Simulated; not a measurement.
# Ta₂C (P-3m1), a vibration from a frozen displacement

Computed with DFT PBEsol, scalar-relativistic, plane waves, PAW. Cutoff 420 eV, Γ-centred 18×18×10 k-points, Gaussian smearing of 0.15 eV. Spin–orbit coupling is left out, which matters for the heavy elements here. No spin polarisation. Energies are free energies at this smearing, counted from the undisturbed cell; pressure is positive in compression.

Reference structure (relaxed at this level):

```yaml
crystal:
  lattice:
    - [3.09530, 0.00000, 0.00000]
    - [-1.54765, 2.68061, 0.00000]
    - [0.00000, 0.00000, 4.92108]
  atoms:
    - { symbol: Ta, position: [0.33333, 0.66667, 0.25288] }
    - { symbol: Ta, position: [0.66667, 0.33333, 0.74712] }
    - { symbol: C, position: [0.00000, 0.00000, 0.00000] }
```

Every Ta atom is moved by x along the Cartesian unit vector (0.000, 0.000, 1.000); the cell and all other atoms stay fixed. The cell's volume is 40.83 Å³; the moved atoms weigh 361.896 u together and the others 12.011 u. Some rows repeat others by symmetry and weren't run.

```csv
x (Å),ΔE (meV/cell),total force on the moved atoms along the move (eV/Å),pressure (GPa)
-0.5000,2112.71,7.9029,19.3532
-0.4375,1641.38,7.1568,15.1669
-0.3750,1220.43,6.2978,11.3683
-0.3125,855.88,5.3560,8.0282
-0.2500,552.19,4.3534,5.2088
-0.1875,312.64,3.3057,2.9618
-0.1250,139.66,2.2249,1.3283
-0.0625,35.03,1.1197,0.3367
0.0000,0.00,0.0000,0.0042
0.0625,35.03,-1.1197,0.3367
0.1250,139.66,-2.2249,1.3283
0.1875,312.64,-3.3057,2.9618
0.2500,552.19,-4.3534,5.2088
0.3125,855.88,-5.3560,8.0282
0.3750,1220.43,-6.2978,11.3683
0.4375,1641.38,-7.1568,15.1669
0.5000,2112.71,-7.9029,19.3532
```

What frequency belongs to this motion?

The force constant is k = −dF/dx = 17.915 eV/Å², from the parabola through x = -0.0625, 0 and 0.0625. In every cell the moved atoms swing against the rest, so the mass is μ = m₁m₂/(m₁ + m₂) = 11.625 u, and ν̃ = 521.5 cm⁻¹ × √(|k|/μ) = 647 cm⁻¹. To first order in x, and within 1 %, the force on every atom lies along the move and, within each of the two groups, in proportion to the atom's mass, so this is itself a mode at the zone centre of this cell.

How far does the harmonic law reach?

At x = -0.500 Å, kx²/2 = 2239.40 meV against the computed 2112.71 meV (-5.7 %): the well is still close to harmonic there.

The pressure changes with x². What does that say about the frequency under compression?

With E = k(V)x²/2, k ∝ V^(−2γ) and x scaling with the cell as V^(1/3), P − P0 = −∂E/∂V = (2γ − 2/3) ΔE/V. At x = 0.1250 Å, V(P − P0) = 40.83 × 1.32408 / 160.2 eV = 337.44 meV and ΔE = 139.66 meV, so γ = 1/3 + V(P − P0)/(2ΔE) = 1.54. This is the Grüneisen parameter of the motion under uniform scaling of the cell: shrinking the cell evenly by 1 % in volume raises the frequency by about 1.54 %.

In a metal these slopes depend on the k mesh and the smearing.

The 647 cm⁻¹ mode is essentially carbon rattling along the c axis inside its octahedral tantalum cage. The frequency is high because carbon is light and is held by strong, partly covalent Ta 5d–C 2p bonds. Since the tantalum sublattice moves rigidly, Ta–Ta distances don't change, and the stiffness measures how firmly the metal framework holds carbon rather than the metal–metal bonding.

Inversion symmetry removes the odd terms from the energy, so the softening at large amplitude is a quartic and higher-order effect. It probably reflects geometry: as carbon nears one triangular tantalum face, the shortened bonds tilt away from the direction of motion and oppose it less effectively. The pressure rises because the compressed bonds push outward more than the stretched ones pull inward, and the same bond anharmonicity stiffens the mode on compression. Metallic screening should suppress any LO–TO splitting, although the mode is polar by symmetry. A single positive Grüneisen parameter doesn't determine the thermal expansion, which depends on all the phonons and the elastic anisotropy.

Time and hardware: 9 of the runs behind this (PBEsol single point; inputs of 3 atoms) took 1.7 to 18 s of wall time each (median 12 s), on 1 to 2 threads of AMD EPYC 9R45 (Zen 5) or Intel Xeon Platinum 8488C (Sapphire Rapids). Launch command of the longest: `dft run input.yaml --threads 1 --pin off --max-ram 2560MiB --backend cpu --events-out ev --progress --plain --runs-dir out`. The hosts were shared, so the times are rough. The program was a development build.
